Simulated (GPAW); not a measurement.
# KBr (Fm-3m) in GPAW: further runs

Aim: see how the results for KBr move with the level of theory and the settings. Levels: GLLB-SC, TPSS, rSCAN, PBEsol, AM05+D4. Tasks: band structure, equation of state.

Everything below comes from runs of GPAW 26.7.0. Logs are shortened: lines on timing, memory, paths and dates and some standing lists are left out, and cuts for length are marked. The log counts tension as positive stress, the text compression.

**1. Starting point**

It takes space group Fm-3m (No. 225, cubic). The conventional cell has a = 6.600 Å, b = 6.600 Å, c = 6.600 Å, α = 90.00°, β = 90.00°, γ = 90.00°. Br (site symmetry m-3m) has 6 K at 3.30 Å as nearest neighbours. Around K (site symmetry m-3m) lie 6 Br at 3.30 Å.

**2. Band structure, GLLB-SC**

run.py reads:

```python
from ase import Atoms
from ase.dft.bandgap import bandgap
from ase.io import write
from gpaw import GPAW, PW

atoms = Atoms(['Br', 'K'],
              cell=[[0.0, 3.3, 3.3],
                    [3.3, 0.0, 3.3],
                    [3.3, 3.3, 0.0]],
              scaled_positions=[[0.5, 0.5, 0.5],
                                [0.0, 0.0, 0.0]],
              pbc=True)

calc = GPAW(mode=PW(600),
            xc='GLLBSC',
            kpts={'size': (6, 6, 6), 'gamma': True},
            occupations={'name': 'fermi-dirac', 'width': 0.05},
            nbands=16,
            convergence={'density': 1e-05, 'energy': 1e-05},
            maxiter=150,
            txt='gpaw.txt')
atoms.calc = calc
energy = atoms.get_potential_energy()
calc.write('gs.gpw')
write('result.traj', atoms)
print('Fermi level:', round(calc.get_fermi_level(), 4), 'eV')
print(f'Gap: {bandgap(calc)[0]:.4f} eV, direct: {bandgap(calc, direct=True)[0]:.4f} eV')

path = atoms.cell.bandpath('GXWKGLUWLK,UX', npoints=60, eps=1e-4)
bs_calc = calc.fixed_density(kpts=path, symmetry='off', nbands=30,
                             convergence={'bands': 'CBM+6.0', 'eigenstates': 1e-6}, txt='bands.txt')
bs = bs_calc.band_structure()
bs.write('bs.json')
print(f'Gap on the path: {bandgap(bs_calc)[0]:.4f} eV')

homo, lumo = bs_calc.get_homo_lumo()
response = calc.hamiltonian.xc.response
dxc_pot = response.calculate_discontinuity_potential(homo, lumo)
ks_gap, dxc = bs_calc.hamiltonian.xc.response.calculate_discontinuity(dxc_pot)
print(f'Kohn-Sham gap {ks_gap:.4f} eV, discontinuity {dxc:.4f} eV, gap {ks_gap + dxc:.4f} eV')
```

Potentials or basis: the program's PAW data sets (release 1.2.1) made for this functional, pw.

Run with:

```sh
$ OMP_NUM_THREADS=1 python run.py
```

gpaw.txt:

```text
___ ___ ___ _ _ _
 |   |   |_  | | | |
 | | | | | . | | | |
 |__ |  _|___|_____|  26.7.0
 |___|_|

Input parameters:
  convergence: {density: 1e-05,
                energy: 1e-05}
  kpts: {gamma: True,
         size: (6, 6, 6)}
  maxiter: 150
  mode: {ecut: 600.0,
         name: pw}
  nbands: 16
  occupations: {name: fermi-dirac,
                width: 0.05}
  xc: GLLBSC

System changes: positions, numbers, cell, pbc, initial_charges, initial_magmoms

Initialize ...

species:
  Br:
    name:    Bromine
    Z:       35.0
    valence: 7
    core:    28
    charge:  0.0  # [|e|]
    compensation charges:
      type: gauss
      rc: 0.35  # [Å]
      lmax: 2
    cutoffs:
      filter: 1.98  # [Å]
      core: 2.38  # [Å]
    projectors
    | kind |    occ | energy [eV] | rcut [Å] |
    |------|--------|-------------|----------|
    |   4s |  2.000 |     -23.401 |    1.111 |
    |   4p |  5.000 |     -11.410 |    1.111 |
    |    s |        |       3.810 |    1.111 |
    |    p |        |      15.801 |    1.111 |
    |    d |        |       0.000 |    1.111 |

    Using partial waves for Br as LCAO basis

  K:
    name:    Potassium
    Z:       19.0
    valence: 9
    core:    10
    charge:  0.0  # [|e|]
    compensation charges:
      type: gauss
      rc: 0.35  # [Å]
      lmax: 2
    cutoffs:
      filter: 1.91  # [Å]
      core: 1.27  # [Å]
    projectors
    | kind |    occ | energy [eV] | rcut [Å] |
    |------|--------|-------------|----------|
    |   3s |  2.000 |     -35.517 |    1.122 |
    |   4s |  1.000 |      -3.176 |    1.122 |
    |   3p |  6.000 |     -18.819 |    1.106 |
    |    p |        |       8.392 |    1.106 |
    |    d |        |       0.000 |    0.937 |

    Using partial waves for K as LCAO basis

Reference energy: -87214.627607  # eV

Spin-paired calculation

Convergence criteria:
 Maximum [total energy] change in last 3 cyles: 1e-05 eV / valence electron
 Maximum integral of absolute [dens]ity change: 1e-05 electrons / valence electron
 Maximum integral of absolute [eigenst]ate change: 4e-08 eV^2 / valence electron
 Maximum number of scf [iter]ations: 150
 (Square brackets indicate name in SCF output, whereas a 'c' in
 the SCF output indicates the quantity has converged.)

Symmetries present (total): 48

  ( 1  0  0)  ( 1  0  0)  ( 1  0  0)  ( 1  0  0)  ( 1  0 -1)  ( 1  0 -1)
  ( 1  0 -1)  ( 1 -1  0)  ( 0  1  0)  ( 0  0  1)  ( 1  0  0)  ( 1 -1  0)
  ( 1 -1  0)  ( 1  0 -1)  ( 0  0  1)  ( 0  1  0)  ( 1 -1  0)  ( 1  0  0)

  ( 1  0 -1)  ( 1  0 -1)  ( 1 -1  0)  ( 1 -1  0)  ( 1 -1  0)  ( 1 -1  0)
  ( 0  1 -1)  ( 0  0 -1)  ( 1  0  0)  ( 1  0 -1)  ( 0 -1  1)  ( 0 -1  0)
  ( 0  0 -1)  ( 0  1 -1)  ( 1  0 -1)  ( 1  0  0)  ( 0 -1  0)  ( 0 -1  1)

  ( 0  1  0)  ( 0  1  0)  ( 0  1  0)  ( 0  1  0)  ( 0  1 -1)  ( 0  1 -1)
  ( 1  0  0)  ( 0  1 -1)  ( 0  0  1)  (-1  1  0)  ( 1  0 -1)  ( 0  1  0)
  ( 0  0  1)  (-1  1  0)  ( 1  0  0)  ( 0  1 -1)  ( 0  0 -1)  (-1  1  0)

  ( 0  1 -1)  ( 0  1 -1)  ( 0  0  1)  ( 0  0  1)  ( 0  0  1)  ( 0  0  1)
  ( 0  0 -1)  (-1  1  0)  ( 1  0  0)  ( 0  1  0)  ( 0 -1  1)  (-1  0  1)
  ( 1  0 -1)  ( 0  1  0)  ( 0  1  0)  ( 1  0  0)  (-1  0  1)  ( 0 -1  1)

  ( 0  0 -1)  ( 0  0 -1)  ( 0  0 -1)  ( 0  0 -1)  ( 0 -1  1)  ( 0 -1  1)
  ( 1  0 -1)  ( 0  1 -1)  ( 0 -1  0)  (-1  0  0)  ( 1 -1  0)  ( 0  0  1)
  ( 0  1 -1)  ( 1  0 -1)  (-1  0  0)  ( 0 -1  0)  ( 0 -1  0)  (-1  0  1)

  ( 0 -1  1)  ( 0 -1  1)  ( 0 -1  0)  ( 0 -1  0)  ( 0 -1  0)  ( 0 -1  0)
  ( 0 -1  0)  (-1  0  1)  ( 1 -1  0)  ( 0  0 -1)  ( 0 -1  1)  (-1  0  0)
  ( 1 -1  0)  ( 0  0  1)  ( 0 -1  1)  (-1  0  0)  ( 1 -1  0)  ( 0  0 -1)

  (-1  1  0)  (-1  1  0)  (-1  1  0)  (-1  1  0)  (-1  0  1)  (-1  0  1)
  ( 0  1  0)  ( 0  1 -1)  (-1  0  1)  (-1  0  0)  ( 0  0  1)  ( 0 -1  1)
  ( 0  1 -1)  ( 0  1  0)  (-1  0  0)  (-1  0  1)  ( 0 -1  1)  ( 0  0  1)

  (-1  0  1)  (-1  0  1)  (-1  0  0)  (-1  0  0)  (-1  0  0)  (-1  0  0)
  (-1  1  0)  (-1  0  0)  ( 0  0 -1)  ( 0 -1  0)  (-1  1  0)  (-1  0  1)
  (-1  0  0)  (-1  1  0)  ( 0 -1  0)  ( 0  0 -1)  (-1  0  1)  (-1  1  0)

216 k-points: 6 x 6 x 6 Monkhorst-Pack grid + [1/12,1/12,1/12]
16 k-points in the irreducible part of the Brillouin zone
       k-points in crystal coordinates                weights
   0:     0.00000000    0.00000000    0.00000000          1/216
   1:     0.16666667    0.16666667    0.00000000          6/216
   2:     0.16666667    0.16666667    0.16666667          8/216
   3:     0.33333333    0.16666667    0.16666667         12/216
   4:     0.33333333    0.33333333   -0.33333333         12/216
   5:     0.33333333    0.33333333    0.00000000          6/216
   6:     0.33333333    0.33333333    0.16666667         24/216
   7:     0.33333333    0.33333333    0.33333333          8/216
   8:     0.50000000    0.33333333   -0.33333333         24/216
   9:     0.50000000    0.33333333   -0.16666667         12/216
          ...
  15:     0.50000000    0.50000000    0.50000000          4/216

Wave functions: Plane wave expansion
  Cutoff energy: 600.000 eV
  Number of coefficients (min, max): 2381, 2424
  Pulay-stress correction: 0.000000 eV/Ang^3 (de/decut=0.000000)
  Using FFTW library
  ScaLapack parameters: grid=1x1, blocksize=None
  Wavefunction extrapolation:
    Improved wavefunction reuse through dual PAW basis

Occupation numbers: Fermi-Dirac:
  width: 0.0500  # eV

Eigensolver
   Davidson(niter=2)

Densities:
  Coarse grid: 27*27*27 grid
  Fine grid: 54*54*54 grid
  Total Charge: 0.000000

Density mixing:
  Method: separate
  Backend: msr1
  Linear mixing parameter: 0.05
  old densities: 10
  Width of damping distribution: 1.1
  Damping of long wavelength oscillations: 20

Hamiltonian:
  XC and Coulomb potentials evaluated on a 54*54*54 grid
  Using the GLLBSC Exchange-Correlation functional
  External potential:
    NoExternalPotential

XC parameters: GLLBSC functional being used consists of
  -----------------------------------------------------------------------
  | Weight | Module     | Description                                   |
  -----------------------------------------------------------------------
  |  1.000 | SCREENING  | GGA_X_PBE_SOL with 2 nearest neighbor stencil |
  |  1.000 | RESPONSE   | eps=0.0500 eV                                 |
  |  1.000 | XC         | GGA_C_PBE_SOL with 2 nearest neighbor stencil |
  -----------------------------------------------------------------------

Number of atoms: 2
Number of atomic orbitals: 9
Number of bands in calculation: 16
Number of valence electrons: 16
Bands to converge: occupied

... initialized

Initializing position-dependent things.

Density initialized from atomic densities
Creating initial wave functions:
  9 bands from LCAO basis set
  7 bands from random numbers

                 Br

       K

Atomic positions and initial magnetic moments

Positions:
   0 Br     3.300000    3.300000    3.300000    ( 0.0000,  0.0000,  0.0000)
   1 K      0.000000    0.000000    0.000000    ( 0.0000,  0.0000,  0.0000)

Unit cell:
           periodic     x           y           z      points  spacing
  1. axis:    yes    0.000000    3.300000    3.300000    27     0.1411
  2. axis:    yes    3.300000    0.000000    3.300000    27     0.1411
  3. axis:    yes    3.300000    3.300000    0.000000    27     0.1411

  Lengths:   4.666905   4.666905   4.666905
  Angles:   60.000000  60.000000  60.000000

Effective grid spacing dv^(1/3) = 0.1540

iter:   1    -8.225953
iter:   2    -7.572317   -1.52  -1.32
iter:   3    -7.047105   -1.98  -1.35
iter:   4    -6.865683   -2.51  -1.41
iter:   5    -6.861739   -2.11  -1.37
iter:   6    -6.716960   -2.96  -1.90
iter:   7    -6.704787   -4.70  -1.87
iter:   8    -6.694258   -3.90  -2.08
iter:   9    -6.697387   -4.54  -2.56
iter:  10    -6.698690   -4.77  -2.81
iter:  11    -6.698455   -6.48  -4.00
iter:  12    -6.698057   -7.35  -4.05
iter:  13    -6.698166   -7.81c -4.43
iter:  14    -6.698133c  -9.26c -4.83
iter:  15    -6.698124c  -9.41c -5.07c

Converged after 15 iterations.

Dipole moment: (-0.000000, -0.000000, -0.000000) |e|*Ang

Energy contributions relative to reference atoms: (reference = -87214.627607)

Kinetic:        +14.107715
Potential:      -12.040207
External:        +0.000000
XC:              -8.000017
Entropy (-ST):   -0.000000
Local:           -0.765614
SIC:             +0.000000
--------------------------
Free energy:     -6.698124
Extrapolated:    -6.698124

GLLBSC response reference energy: -2.72449 eV (from HOMO)

Showing only first 2 kpts
 Kpt  Band  Eigenvalues  Occupancy
  0     6     -2.72437    2.00000
  0     7     -2.72437    2.00000
  0     8      2.95394    0.00000
  0     9      6.08523    0.00000

  1     6     -2.79607    2.00000
  1     7     -2.79607    2.00000
  1     8      3.69163    0.00000
  1     9      5.40751    0.00000

Fermi level: -1.09328

Gap: 5.678 eV
Transition (v -> c):
  (s=0, k=0, n=7, [0.00, 0.00, 0.00]) -> (s=0, k=0, n=8, [0.00, 0.00, 0.00])
No difference between direct/indirect transitions
Writing to gs.gpw (mode='')
```

It took 49 s on 1 thread of Arm Neoverse V2, shared host; peak memory 0.28 GiB.

Results:

```yaml
Band_gap_on_the_k_mesh_with_the_derivative_discontinuity: 8.49 eV
Band_gap_of_the_Kohn-Sham_levels: 5.68 eV
Derivative_discontinuity: 2.81 eV
```

Levels at the corners of the path, in eV from the valence-band top:
| point | band 5 | band 6 | band 7 | band 8 | band 9 | band 10 | band 11 | band 12 |
| --- | --- | --- | --- | --- | --- | --- | --- | --- |
| Γ | -9.71 | 0.00 | 0.00 | 0.00 | 5.68 | 8.81 | 8.81 | 8.81 |
| X | -9.75 | -0.69 | -0.24 | -0.24 | 6.97 | 8.47 | 10.50 | 10.67 |
| W | -9.67 | -0.49 | -0.49 | -0.45 | 8.46 | 8.46 | 9.49 | 10.35 |
| K | -9.70 | -0.58 | -0.54 | -0.28 | 7.66 | 9.37 | 9.51 | 10.56 |
| Γ | -9.71 | 0.00 | 0.00 | 0.00 | 5.68 | 8.81 | 8.81 | 8.81 |
| L | -9.60 | -0.99 | -0.28 | -0.28 | 7.52 | 9.50 | 10.79 | 10.79 |
| U | -9.70 | -0.58 | -0.54 | -0.28 | 7.66 | 9.37 | 9.51 | 10.56 |
| W | -9.67 | -0.49 | -0.49 | -0.45 | 8.46 | 8.46 | 9.49 | 10.35 |
| L | -9.60 | -0.99 | -0.28 | -0.28 | 7.52 | 9.50 | 10.79 | 10.79 |
| K | -9.70 | -0.58 | -0.54 | -0.28 | 7.66 | 9.37 | 9.51 | 10.56 |
| U | -9.70 | -0.58 | -0.54 | -0.28 | 7.66 | 9.37 | 9.51 | 10.56 |
| X | -9.75 | -0.69 | -0.24 | -0.24 | 6.97 | 8.47 | 10.50 | 10.67 |

Caveat: the GLLB-SC gap is the Kohn-Sham gap of the path plus the derivative discontinuity; a model potential gives levels but no total energy.

**3. Equation of state, TPSS**

run.py reads:

```python
from ase.eos import EquationOfState
from ase.io import Trajectory, read
from ase.units import GPa
from gpaw import GPAW, PW

atoms = read('KBr.xyz')

traj = Trajectory('eos.traj', 'w')
volumes, energies = [], []
for x in [0.94, 0.96, 0.98, 1.0, 1.02, 1.04, 1.06]:
    a = atoms.copy()
    a.set_cell(atoms.cell * x**(1 / 3), scale_atoms=True)
    calc = GPAW(mode=PW(600),
                xc='MGGA_X_TPSS+MGGA_C_TPSS',
                kpts={'size': (6, 6, 6), 'gamma': True},
                occupations={'name': 'fermi-dirac', 'width': 0.05},
                nbands=16,
                convergence={'density': 1e-05, 'energy': 1e-05},
                eigensolver='davidson',
                maxiter=150,
                txt=f'eos-{x:.2f}.txt')
    a.calc = calc
    energies.append(a.get_potential_energy(force_consistent=True))
    volumes.append(a.get_volume())
    p = -a.get_stress()[:3].mean() / GPa
    calc.write(f'eos-{x:.2f}.gpw')
    traj.write(a)
    print(f'{x:.2f} {volumes[-1]:10.4f} A^3 {energies[-1]:14.6f} eV {p:9.3f} GPa', flush=True)

v0, e0, B = EquationOfState(volumes, energies, eos='birchmurnaghan').fit()
print(f'V0 = {v0:.4f} A^3, E0 = {e0:.6f} eV, B0 = {B / GPa:.2f} GPa')
```

KBr.xyz reads:

```xyz
2
Lattice="0.0000000000 3.3000000000 3.3000000000 3.3000000000 0.0000000000 3.3000000000 3.3000000000 3.3000000000 0.0000000000" Properties=species:S:1:pos:R:3 pbc="T T T"
Br     3.3000000000      3.3000000000      3.3000000000
K      0.0000000000      0.0000000000      0.0000000000
```

Potentials or basis: GPAW PAW data sets (gpaw-data 1.2.1), pw.

Run with:

```sh
$ OMP_NUM_THREADS=1 python run.py
```

Run time: 5.9 min. Hardware: 1 thread of Arm Neoverse V2, shared host; peak memory 0.63 GiB.

The run converged. Its results:

| Quantity | Value |
| --- | --- |
| Equilibrium volume | 38.31 Å³/atom (rough: see the caveat) |
| Bulk modulus | 12.1 GPa (rough) |

Energy against volume, from the lowest point:
```tsv
volume (Å³/atom)	energy (meV/atom)
33.781	25.73
34.500	17.46
35.218	11.01
35.937	6.22
36.656	2.88
37.374	0.84
38.093	0.00
```

Caveat: the minimum lies near or beyond the end of the volumes run; the PAW data sets were made with another functional, which shifts forces and pressure a little.

**4. Band structure, rSCAN, spin-orbit coupling, no magnetisation**

run.py reads:

```python
import numpy as np
from ase.dft.bandgap import bandgap
from ase.io import read, write
from ase.units import GPa
from gpaw import GPAW, PW
from gpaw.spinorbit import soc_eigenstates

atoms = read('KBr.xyz')

calc = GPAW(mode=PW(600),
            xc='MGGA_X_RSCAN+MGGA_C_RSCAN',
            kpts={'size': (6, 6, 6), 'gamma': True},
            occupations={'name': 'fermi-dirac', 'width': 0.05},
            nbands=16,
            convergence={'density': 1e-05, 'energy': 1e-05},
            maxiter=150,
            txt='gpaw.txt')
atoms.calc = calc
energy = atoms.get_potential_energy()
forces = atoms.get_forces()
stress = atoms.get_stress()
calc.write('gs.gpw')
write('result.traj', atoms)
print(f'Energy: {energy:.6f} eV')
print('Forces (eV/A):')
print(forces.round(4))
print('Stress (GPa):', (stress / GPa).round(3))
print('Fermi level:', round(calc.get_fermi_level(), 4), 'eV')
print(f'Gap: {bandgap(calc)[0]:.4f} eV, direct: {bandgap(calc, direct=True)[0]:.4f} eV')

path = atoms.cell.bandpath('GXWKGLUWLK,UX', npoints=80, eps=1e-4)
bs_calc = calc.fixed_density(kpts=path, symmetry='off', nbands=30,
                             convergence={'bands': 'CBM+6.0', 'eigenstates': 1e-6}, txt='bands.txt')
bs = bs_calc.band_structure()
bs.write('bs.json')
print(f'Gap on the path: {bandgap(bs_calc)[0]:.4f} eV')

soc = soc_eigenstates(bs_calc, theta=0, phi=0, ignore_xc_potential=True)
np.savetxt('soc_bands.dat', soc.eigenvalues(), fmt='%.4f')
mesh = soc_eigenstates('gs.gpw', theta=0, phi=0, ignore_xc_potential=True)
np.savetxt('soc_mesh.dat', mesh.eigenvalues(), fmt='%.4f')
print('Fermi level with spin-orbit coupling:', round(mesh.fermi_level, 4), 'eV')
```

KBr.xyz is that of step 3.

Run with:

```sh
$ OMP_NUM_THREADS=1 python run.py
```

Run time: 3.4 min. Hardware: 1 thread of Arm Neoverse V2, shared host; peak memory 0.41 GiB.

Results (log left out):

```
Free energy             : -34.8249 eV
Pressure                : 0.0 GPa
Band gap on the k mesh  : 4.84 eV, direct
Band gap along the path : 4.84 eV, direct
```

Levels at the corners of the path, in eV from the valence-band top:
```csv
point,band 12,band 13,band 14,band 15,band 16,band 17,band 18,band 19,band 20,band 21
Γ,-0.51,0.00,0.00,0.00,0.00,4.84,4.84,8.02,8.02,8.02
X,-1.09,-0.53,-0.53,-0.30,-0.30,6.15,6.15,7.79,7.79,9.91
W,-1.04,-0.63,-0.63,-0.57,-0.57,7.70,7.70,7.75,7.75,8.89
K,-1.07,-0.70,-0.70,-0.42,-0.42,6.90,6.90,8.76,8.76,8.85
Γ,-0.51,0.00,0.00,0.00,0.00,4.84,4.84,8.02,8.02,8.02
L,-1.40,-0.60,-0.60,-0.34,-0.34,6.90,6.90,8.65,8.65,10.25
U,-1.07,-0.70,-0.70,-0.42,-0.42,6.90,6.90,8.76,8.76,8.85
W,-1.04,-0.63,-0.63,-0.57,-0.57,7.70,7.70,7.75,7.75,8.89
L,-1.40,-0.60,-0.60,-0.34,-0.34,6.90,6.90,8.65,8.65,10.25
K,-1.07,-0.70,-0.70,-0.42,-0.42,6.90,6.90,8.76,8.76,8.85
U,-1.07,-0.70,-0.70,-0.42,-0.42,6.90,6.90,8.76,8.76,8.85
X,-1.09,-0.53,-0.53,-0.30,-0.30,6.15,6.15,7.79,7.79,9.91
```

Caveat: spin-orbit coupling was added after a scalar SCF, so levels and gaps hold it while energy, forces, pressure and moments don't; this program's spin-orbit splittings come out too wide for heavy elements; the PAW data sets were made with another functional, which shifts forces and pressure a little.

(Part 1 of 2 ends here.)
